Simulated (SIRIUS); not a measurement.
Lu: equation of state with LDA

Lu:

```
Lu
1.0
     3.50310    0.00000    0.00000
    -1.75155    3.03377    0.00000
     0.00000    0.00000    5.55090
Lu
2
Direct
  0.66667 0.33333 0.75000
  0.33333 0.66667 0.25000
```

```yaml
Program: SIRIUS 7.12.0
Task: equation of state
Functional: LDA
Potentials_or_basis: all-electron FP-LAPW
Cutoff: 168 eV
Basis: apw+lo standard
k_mesh: 9 × 9 × 5
Occupations: fermi-dirac, width 0.05 eV
Spin: no spin polarisation
```

The equilibrium volume is 25.72 Å³/atom (rough: see the caveat) and the bulk modulus at fixed shape and positions is 47 GPa (rough).

Energy against volume, from the lowest point:
```csv
volume (Å³/atom),energy (meV/atom)
27.727,0.00
28.317,13.58
28.906,30.33
29.496,49.42
30.086,71.29
30.676,95.59
31.266,121.84
```

All runs of the series together: 6.2 min on 1 thread of Intel(R) Xeon(R) 6975P-C (Granite Rapids) (shared host).

Caveat: the minimum lies near or beyond the end of the volumes run; the fit is doubtful: noisy points or a state that changes with volume; the cell was scaled at fixed shape and fractional positions, which overstates the stiffness of a crystal with free parameters, most of all of layers and chains. Spin-orbit coupling is left out, which matters for the levels of Lu.
